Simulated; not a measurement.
# In2O3: Fermi surface or band edges

Is In2O3 a metal, and what do its states look like over the zone? Levels and slopes are computed on a dense mesh; the geometry is as given.

Method: DFT PBE, scalar-relativistic, plane waves, PAW; levels and slopes on a dense k mesh at the converged density.

### 1 The starting structure

Symmetry: R-3c, No. 167, trigonal system. Conventional cell: a = 5.487 Å, b = 5.487 Å, c = 14.510 Å, α = 90.00°, β = 90.00°, γ = 120.00°. In (site symmetry 3) is surrounded by 6 O at 2.12 to 2.26 Å. Around O (site symmetry 2) lie 4 In at 2.12 to 2.26 Å.

Structure file:

```cif
data_structure
_symmetry_space_group_name_H-M 'R-3c:H'
_symmetry_Int_Tables_number 167
_cell_length_a 5.4870
_cell_length_b 5.4870
_cell_length_c 14.5100
_cell_angle_alpha 90.000
_cell_angle_beta 90.000
_cell_angle_gamma 120.000
_cell_volume 378.33
loop_
_atom_site_label
_atom_site_type_symbol
_atom_site_symmetry_multiplicity
_atom_site_Wyckoff_symbol
_atom_site_fract_x
_atom_site_fract_y
_atom_site_fract_z
_atom_site_occupancy
In1 In 12 c 0.33333 0.66667 0.02398 1
O1 O 18 e 0.29800 0.00000 0.25000 1
```

The structure comes from the Crystallography Open Database and is not relaxed.

### 2 Self-consistency and the dense mesh

Input file input.yaml:

```yaml
crystal:
  lattice:
    - [2.7435, 1.58396046, 4.83666667]
    - [-2.7435, 1.58396046, 4.83666667]
    - [0.0, -3.16792093, 4.83666667]
  atoms:
    - { symbol: In, position: [0.35731, 0.35731, 0.35731] }
    - { symbol: In, position: [0.14269, 0.14269, 0.14269] }
    - { symbol: In, position: [0.64269, 0.64269, 0.64269] }
    - { symbol: In, position: [0.85731, 0.85731, 0.85731] }
    - { symbol: O, position: [0.548, 0.952, 0.25] }
    - { symbol: O, position: [0.25, 0.548, 0.952] }
    - { symbol: O, position: [0.952, 0.25, 0.548] }
    - { symbol: O, position: [0.452, 0.048, 0.75] }
    - { symbol: O, position: [0.75, 0.452, 0.048] }
    - { symbol: O, position: [0.048, 0.75, 0.452] }
basis:
  ecutwfc: 420
kpoints:
  mp_grid: { grid: [12, 12, 12] }
hamiltonian:
  xc: pbe
scf:
  occupations: { method: gaussian, width: 0.05 }
output:
  forces: true
  eigenvalues: true
  eigenstates:
    nscf_kmesh: { grid: [18, 18, 18] }
    top_band: c6
    de_dk: true
    localisation: true
  stress: true
checkpoint:
  write: ck
  compress: false
  write_wavefunctions: false
  write_every: 100000
```

The run is started by

```console
$ dft run input.yaml --threads 4 --pin off --max-ram 9216MiB --backend cpu --events-out ev --progress --plain --runs-dir out
```

Before running it: what results should come out? Wanted: gap; valence top; conduction bottom.

The runs gave:

| quantity | value |
| --- | --- |
| gap | 1.30 eV, indirect |
| valence top | six equivalent maxima away from the named points and lines, nearly flat in one direction, with masses 1.59 and 3.77 mₑ across |
| conduction bottom | one minimum at Γ, mass 0.16 mₑ in all directions |

**Reading.** The gap is indirect, 1.30 eV at this level of theory. It is nearly direct: the smallest vertical gap, at Γ, is only 1.34 eV, so the kind of gap isn't settled at this level. Another valley lies within 0.05 eV of an edge, so the kind of gap can change with the cell or the functional. A measured gap of In2O3 is 3.08 eV (optical; powder; “Fabrication and performance enhancement of an In2O3/BiVO4 heterojunction for N-butanol gas sensing applications”, 2024, pmc:11650617); the calculated 1.30 eV misses it by -1.78 eV. So large a miss can be the level of theory's own, or it may mean another phase, state or a wrong row. The geometry is not relaxed, and temperature is missing. Spin-orbit coupling is left out; with In it can split, shift or remove band edges.

The gaps are Kohn-Sham values of a semilocal functional, not quasiparticle or optical gaps. Such gaps usually fall short of the measured ones.

**Sources of the measured values.**

From “Fabrication and performance enhancement of an In2O3/BiVO4 heterojunction for N-butanol gas sensing applications”, 2024, pmc:11650617, for a powder of In2O3: band gap 3.08 eV (optical).

Timing: the run behind this (10 atoms in its input) took 73 s (wall time) on 4 threads of Intel Xeon Platinum 8259CL (Skylake/Cascade Lake), with a peak memory of 1.8 GiB. The host was shared, so the time is rough. The program was a development build.
